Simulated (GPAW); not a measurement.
Runs of GPAW 26.7.0 on Cu. Symmetry: P6_3/mmc, No. 194, hexagonal system. Conventional cell: a = 2.534 Å, b = 2.534 Å, c = 4.113 Å, α = 90.00°, β = 90.00°, γ = 120.00°. Cu (site symmetry -6m2) has 12 Cu at 2.52 to 2.53 Å as nearest neighbours. This isn't the form of Cu at room conditions, which is fcc.

```tsv
level	gap on the mesh (eV)	pressure (GPa)	relaxed volume (Å³/atom)
PBEsol	none	0.0	(b)
PBEsol+D3(BJ)	none	0.0	10.97
PBEsol+D3(BJ)+ATM	none	0.2	(a)
PBEsol+D3	none	0.0	11.00
PBEsol+D4	none	0.1	11.19
```

Alike in all rows: task relaxation of cell and atoms; potentials or basis PAW data sets generated in the run's folder for this functional, pw; no spin polarisation; cell relaxed; k mesh 10 × 10 × 6; cutoff (eV) 600; smearing fermi-dirac 0.05 eV.

Question: Estimate the missing entries.

Answer: (a) 11.10; (b) 11.48.

Caveats: with this Cu data set, volumes or pressures lay over 1.5 % or 2 GPa off other programs in two to four cells of ten; the real-space grid changes only in steps as the cell moves; pairwise dispersion overbinds metals, which lowers pressure and volume (some runs).

A gap of «none» marks a metal or a gap under the smearing width.

Cost: 5 timed runs behind this (inputs of 2 atoms) took 48 to 66 s of wall time each (median 56 s), on one thread of Arm Neoverse V2. Among them: PBEsol cell relaxation, 48 s; PBEsol+D4 cell relaxation, 56 s; PBEsol+D3 cell relaxation, 66 s; PBEsol+D3(BJ) cell relaxation, 66 s. Each time covers all that its run computed. The hosts were shared with other jobs, which can slow a run.
